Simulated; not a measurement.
# Te2Au (C2/m)

Theory: DFT r2SCAN, scalar-relativistic, plane waves, PAW.

Settings: cutoff 500 eV, Γ-centred mesh 12×12×8 on the computed 3-atom cell, Gaussian smearing of 0.10 eV; no spin polarisation.

The structure is relaxed at this level of theory with its symmetry kept. Whether it is the stable form of this composition wasn't checked.

```
CELL_PARAMETERS angstrom
3.62688 -2.10037 0.00090
3.62688 2.10037 0.00090
-0.00212 0.00000 5.18559
ATOMIC_POSITIONS crystal
Te 0.67777 0.67777 0.28864
Te 0.32223 0.32223 0.71136
Au 0.00000 0.00000 0.00000
```

| Quantity | Value |
| --- | --- |
| Space group | C2/m (No. 12) |
| Volume per atom | 177.7 bohr³ |
| Formation energy from the elements' standard states (uncorrected) | -0.051 eV/atom |
| Generalised Kohn–Sham band gap | none (metal) |
| Density of states at the Fermi level | 1.26 states/eV per cell |
| Löwdin character within 0.5 eV of the Fermi level | Te 5p 77 %, Au 5d 12 %, unprojected 5 % |
| Bader charges (e) | Te (2 in the cell) 0.13, Au (1 in the cell) -0.27 |

Spin-orbit coupling is left out, which matters for the bands of heavy elements.

Cost: 1 run of about 8.5 core-minutes, on Intel Xeon Processor @ 2.50GHz (Skylake/Cascade Lake) (shared hosts).